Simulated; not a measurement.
Task: a single point from an input typed as a dict of PdPtAu, space group P3m1, with the program's Python interface. Give the script and its output. Use: LDA, PAW, cutoff 470 eV, 4×4×2 k-points, Fermi-Dirac smearing of 0.05 eV.

```cif
data_structure
_symmetry_space_group_name_H-M 'P 1'
_symmetry_Int_Tables_number 1
_cell_length_a 2.8495
_cell_length_b 2.8495
_cell_length_c 6.9864
_cell_angle_alpha 90.000
_cell_angle_beta 90.000
_cell_angle_gamma 120.000
_cell_volume 49.13
loop_
_atom_site_label
_atom_site_type_symbol
_atom_site_fract_x
_atom_site_fract_y
_atom_site_fract_z
_atom_site_occupancy
Pd1 Pd 0.00000 0.00000 0.33796 1
Pt1 Pt 0.66667 0.33333 0.65909 1
Au1 Au 0.33333 0.66667 0.00295 1
```

Script `deck_pdptau.py`:
```python
import dft as az
import pandas as pd

inputs = {
    'crystal': {
        'lattice': [[2.849518, 0.0, 0.0], [-1.424759, 2.467755, 0.0], [0.0, 0.0, 6.986381]],
        'atoms': [
            {'symbol': 'Pd', 'position': [0.0, 0.0, 0.337955]},
            {'symbol': 'Pt', 'position': [0.666667, 0.333333, 0.659091]},
            {'symbol': 'Au', 'position': [0.333333, 0.666667, 0.002954]},
        ],
    },
    'kpoints': {'mp_grid': {'grid': [4, 4, 2]}},
    'hamiltonian': {'xc': 'lda'},
    'scf': {
        'occupations': {'method': 'fermi_dirac', 'width': 0.05},
        'lower_state_search': 'off',
        'initial_density': {'chi_scale': 0.1},
    },
    'basis': {'ecutwfc': 470},
    'output': {'forces': True, 'stress': True, 'eigenvalues': True},
}

result = az.Session.from_dict(inputs).plan(threads=1).execute()
report = result.report

print(f'free energy      {report["free_energy_ev"]:.5f} eV')
print(f'per atom         {report["free_energy_ev"] / len(result.lattice.sites):.5f} eV')
print(f'SCF iterations   {report["n_iterations"]}  (converged: {report["converged"]})')

table = pd.DataFrame(report['forces_ev_ang'], columns=['fx', 'fy', 'fz'])
table.insert(0, 'atom', [site['symbol'] for site in report['lattice']['sites']])
print(table.round(4).to_string())

print('doubts on the final state:', report['published_state_doubts'] or 'none')
print('warnings:', sorted({n['data']['kind'] for n in result.notices if n['data'].get('severity') in ('warning', 'doubt')}) or 'none')
```

```console
$ python deck_pdptau.py
DeckWarning: the atoms were moved onto the symmetric positions of the space group found under crystal.symmetry.tolerance 1.0e-5 (fractional; no operation is sought that the atoms, as they stand in a [...]
free energy      -31954.39991 eV
per atom         -10651.46664 eV
SCF iterations   11  (converged: True)
  atom   fx   fy      fz
0   Pd  0.0 -0.0 -0.3143
1   Pt -0.0  0.0  0.2605
2   Au  0.0  0.0  0.0537
doubts on the final state: none
warnings: none
```
(Warnings from the package without file and line, shortened, repeats left out.)

Notes:
- These settings explore the input space; cutoff and mesh may be short of convergence.
- The run is spin-unpolarised.
- The mesh is modest for a metal, so energies can be off by several to tens of meV an atom and pressures by half a GPa or more; differences at equal mesh fare better.
- Spin-orbit coupling, which matters for elements this heavy, is left out.
- At these settings the cell as given stands under about -15 GPa, so it isn't at this functional's equilibrium volume.
- This cell is a computed structure, which may not be the phase found in nature.
- Hardware and time: 1.6 s on 1 thread of Intel(R) Xeon(R) 6975P-C (Granite Rapids) (shared host), peak memory 0.43 GiB.

(Lines on the test bed's own set-up are left out of the output.)
